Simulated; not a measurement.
# A series in temperature on AlN

Results calculated with an electronic-structure code, not measured. Harmonic phonon free energy (zero-point part included), entropy and heat capacity at constant volume from interpolated force constants; periodic cell, basis, potentials, k mesh and filling as listed.

Structure of every row (space group Fm-3m, No. 225):
```
CELL_PARAMETERS angstrom
0.00000 1.96900 1.96900
1.96900 0.00000 1.96900
1.96900 1.96900 0.00000
ATOMIC_POSITIONS crystal
Al 0.00000 0.00000 0.00000
N 0.50000 0.50000 0.50000
```

Settings of every row: functional PBE; dispersion none; potentials PAW; wave cutoff 420 eV; density cutoff 1680 eV; k mesh 8x8x8; k shift 0x0x0; occupations fixed; smearing width 0 eV; spin none; phonon method finite displacements; phonon supercell 2x2x2; dipole term of polar modes left out.

Limits: no field term in a polar crystal; small supercell for force constants; volume not checked for rest.

| row | temperature (K) | phonon entropy (k_B/atom) | phonon free energy (meV/atom) | phonon heat capacity (k_B/atom) |
| --- | --- | --- | --- | --- |
| 1 | 100 | 0.066 | 100.16 | 0.222 |
| 2 | 300 | 1.049 | 91.57 | 1.774 |
| 3 | 500 | 2.14 | 63.77 | 2.441 |
| 4 | 700 | ? | ? | ? |
| 5 | 900 | 3.7 | -38.9 | 2.808 |

Question: what phonon entropy should row 4 give?

Worked fit of phonon entropy. Entropy rises as the heat capacity times the change of ln T, so take t = ln(T / 300 K). The shown rows have t = -1.0986, 0, 0.5108, 1.0986. Least squares give phonon entropy = 1.0786 + 1.66191 × t + 0.66989 × t² k_B/atom; a straight line predicts inner rows, each left out in turn, worse (root mean square 0.51 against 0.076 k_B/atom). The rows lie off it by 0.005, -0.030, 0.038, -0.013 (root mean square 0.025 k_B/atom). The slope at t = 0, 1.66 k_B/atom, estimates the heat capacity at 300 K. The withheld row has t = 0.8473, so the fit gives 1.0786 + 1.66191 × (0.8473) + 0.66989 × (0.8473)² = 2.968 k_B/atom.

The calculation gave 3.008 k_B/atom. The fit lies 0.040 k_B/atom (1.3 % of the value, 1.1 % of the column's range) below it; its largest miss of a shown row is 0.038 k_B/atom.

The other values of row 4: phonon free energy 19.11 meV/atom; phonon heat capacity 2.693 k_B/atom.

Timing: the run behind this (2 atoms in its input) needed 6.1 s of wall time on one thread of Intel Xeon Platinum 8581C (Emerald Rapids). The host was shared with other jobs. The program was a development build.
